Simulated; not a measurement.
# W3O8: a sublattice moved along a line

Method: DFT PBEsol, scalar-relativistic, plane waves, PAW. The runs took a 420 eV cutoff, a Γ-centred 8×8×10 mesh and Gaussian smearing (0.15 eV). Spin–orbit coupling is left out, which can shift energies with elements as heavy as these. No spin polarisation. Energies are free energies at this smearing, counted from the undisturbed cell; pressure is positive in compression.

The undisturbed cell (relaxed at this level; it needn't be the usual structure):

```
W O
1.0
     3.24079   -5.10406    0.00000
     3.24079    5.10406    0.00000
     0.00000    0.00000    3.78186
W O
3 8
Direct
  0.00000 0.00000 0.00000
  0.68561 0.31439 0.00000
  0.31439 0.68561 0.00000
  0.50000 0.50000 0.00000
  0.00000 0.00000 0.50000
  0.69118 0.30882 0.50000
  0.30882 0.69118 0.50000
  0.04209 0.33613 0.00000
  0.95791 0.66387 0.00000
  0.33613 0.04209 0.00000
  0.66387 0.95791 0.00000
```

Every W atom is moved by x along the Cartesian unit vector (0.000, 0.000, 1.000); the cell and all other atoms stay fixed. The cell is metallic on the mesh throughout.

x (Å), ΔE (meV/cell) and a bar:
```
  -0.1000      268.2 ##############################
  -0.0500       63.4 #######
   0.0000        0.0
   0.0125        3.9
   0.0250       15.6 ##
   0.0375       35.3 ####
   0.0625      100.1 ###########
   0.0750      146.0 ################
   0.0875      201.9 #######################
```

By symmetry 0.1000 repeats -0.1000, -0.0750 repeats 0.0750, 0.0500 repeats -0.0500, -0.0250 repeats 0.0250 in energy, with the opposite slope along the path.

Cost: 9 runs of about 16 core-minutes in all, on Arm Neoverse V2 (shared hosts).